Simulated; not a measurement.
TiAs:

```
As Ti
1.0
     3.68019    0.00000    0.00000
    -1.84009    3.18714    0.00000
     0.00000    0.00000    6.02367
As Ti
2 2
Direct
  0.33333 0.66667 0.25000
  0.66667 0.33333 0.75000
  0.00000 0.00000 0.00000
  0.00000 0.00000 0.50000
```

The cell is a database's computed one.

Base run:

```yaml
Program: an electronic-structure code
Functional: LDA
Potentials_or_basis: built-in PAW
Cutoff: 420 eV
Density_cutoff: 1680 eV
k_mesh: 6 × 6 × 4
Occupations: fermi-dirac, width 0.05 eV
Spin: spin-orbit coupling, no magnetisation
```

Its results: band gap on the k mesh none (metal or under the smearing width); pressure -6.8 GPa.

Question: The run is repeated on the same cell with these changes: functional from LDA to PBEsol. What comes out?

Answer: Band gap on the k mesh none (metal or under the smearing width); pressure -3.6 GPa.

PBEsol binds less tightly than LDA, so the same cell stands under more pressure.

Caveats: the PAW data sets come from PBE, with cores solved anew for the run's functional, which leaves a small shift of forces and pressure.

Not every run made on this cell is shown here.

Wall times with 4 atoms in the input: LDA band structure with spin-orbit coupling, 84 s; PBEsol band structure with spin-orbit coupling, 87 s. They ran on one thread of Intel Xeon at 2.3 GHz. Each time covers all that its run computed. The hosts were shared, so the times are rough. The program was a development build.
